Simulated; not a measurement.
The system is FeO2.

```
CELL_PARAMETERS angstrom
1.49585 0.86363 4.92114
-1.49585 0.86363 4.92114
0.00000 -1.72726 4.92114
ATOMIC_POSITIONS crystal
Fe 0.50000 0.50000 0.50000
O 0.23208 0.23208 0.23208
O 0.76792 0.76792 0.76792
```

The cell comes from a database or a generator and needn't be the stable form of this composition.

Alike in all runs: program unnamed; functional PBEsol; potentials or basis built-in PAW; cutoff 420 eV (not typed: the program's choice for these potentials); k mesh 9 × 9 × 9; occupations fermi-dirac, width 0.05 eV.

Starts and where they ended:

```csv
start,free energy over the lowest (meV/atom),net moment (μB),site or absolute moments (μB),gap
"collinear spin, ferromagnetic start of up to 1.5 μB; fixed moment 1.5",36.9,1.50,Fe +1.34; O +0.01,-
"collinear spin, program default start; fixed moment 0",136.5,0.00,-,-
"collinear spin, ferromagnetic start of up to 3 μB; fixed moment 3",57.1,3.00,Fe +2.53; O +0.10,-
"collinear spin, ferromagnetic start of up to 3.8 μB; fixed moment 3.8",111.6,3.80,Fe +3.04; O +0.21,-
"collinear spin, ferromagnetic start of up to 6 μB; fixed moment 6",709.8,6.00,Fe +3.76; O +0.84,-
"collinear spin, ferromagnetic start of up to 0.8 μB; fixed moment 0.8",105.8,0.80,Fe +0.72; O +0.01,-
"collinear spin, ferromagnetic start of up to 4.5 μB; fixed moment 4.5",230.4,4.50,Fe +3.29; O +0.40,-
"collinear spin, ferromagnetic start of up to 2.2 μB; fixed moment 2.2",0.0,2.20,Fe +1.94; O +0.03,-
```

All polarised runs hold their moment fixed, so the table maps the energy against it. A still lower state may exist.

Caveats: the cell is far from rest, so the order of the states can change on relaxing; the total moment is fixed, so each spin has its own Fermi level; a cell with one magnetic atom can't hold antiferromagnetic order, which such compounds often take (some runs); forces of over 1 eV/Å show positions far from the minimum, so gaps and moduli don't describe the material at rest (some runs).

Run times: 8 timed runs behind this (PBEsol single point; inputs of 3 atoms) took 7.3 to 17 s of wall time each (median 12 s), on 2 threads of Intel Xeon at 2.5 GHz (Skylake/Cascade Lake). Launch command: `dft run input.yaml --threads 2 --pin off --max-ram 5632MiB --backend cpu --events-out ev --progress --plain --runs-dir out`. The hosts were shared, so the times are rough. The program was a development build.
